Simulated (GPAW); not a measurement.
# EuS: single point with PBE

**What was measured.**

From “Crystal-field mediated electronic transitions of EuS up to 35 GPa”, 2022, pmc:8786971, for a powder of EuS at 300 K: band gap 1.72 eV (optical).

The system is EuS.

```
CELL_PARAMETERS angstrom
0.00000 2.97850 2.97850
2.97850 0.00000 2.97850
2.97850 2.97850 0.00000
ATOMIC_POSITIONS crystal
Eu 0.00000 0.00000 0.00000
S 0.50000 0.50000 0.50000
```

```yaml
Program: GPAW 26.7.0
Task: single point
Functional: PBE
Potentials_or_basis: GPAW PAW data sets (gpaw-data 1.2.1)
Cutoff: 800 eV
Basis: pw
k_mesh: 8 × 8 × 8
Occupations: gaussian, width 0.03 eV
Spin: collinear spin, ferromagnetic start
Starting_moments: "[7.0, 0.0] μB"
```

The pressure is -2.4 GPa. The band gap on the k mesh is none (metal or under the smearing width), the net moment is 6.99 μB per cell and the site moments are Eu +6.62; S -0.06 μB.

Levels at points of the mesh, in eV from the Fermi level:
Spin up:
| k point | band 13 | band 14 | band 15 | band 16 | band 17 | band 18 |
| --- | --- | --- | --- | --- | --- | --- |
| (0.00, 0.00, 0.00) | 0.10 | 0.10 | 0.10 | 0.85 | 1.14 | 1.14 |
| (0.50, 0.50, 0.00) | -0.26 | -0.23 | -0.04 | -0.04 | 3.16 | 3.28 |
| (0.50, 0.50, 0.50) | -0.25 | -0.22 | -0.19 | 2.97 | 3.29 | 3.72 |
Spin down:
```csv
k point,band 4,band 5,band 6,band 7,band 8,band 9,band 10,band 11,band 12,band 13
"(0.00, 0.00, 0.00)",-17.82,-13.43,-2.57,-2.57,-2.57,1.47,1.90,1.90,1.90,2.79
"(0.50, 0.50, 0.00)",-17.94,-13.09,-3.71,-2.92,-2.92,-0.09,3.96,4.02,4.23,4.32
"(0.50, 0.50, 0.50)",-17.85,-12.47,-5.09,-3.70,-3.70,2.89,4.07,4.07,4.10,4.39
```

It took 2.1 min on 1 thread of Arm Neoverse V1, with other jobs on the host, peak memory 0.28 GiB.

Against the measured gap of EuS, 1.72 eV (optical; 300 K; powder; “Crystal-field mediated electronic transitions of EuS up to 35 GPa”, 2022, pmc:8786971), the calculated 0.00 eV is off by -1.72 eV. So large a miss can be the level of theory's own, or it may mean another phase, state or a wrong row. Spin-orbit coupling on Eu is left out. The value is that of PBE on a finite k mesh, which can miss the band edges, without temperature or zero-point motion. Semilocal functionals fall short of measured gaps as a rule. The run's magnetic order (collinear spin, ferromagnetic start) needn't be the measured crystal's.

Caveat: one-centre terms of the f shell are cut off; spin-orbit coupling is left out, which moves the levels of the heavy elements; a cell with one magnetic atom can't hold antiferromagnetic order, which such compounds often take; without U or exact exchange the f levels are misplaced, which can close gaps and shift moments and volumes. The state reached can hang on the start; a lower one may exist.
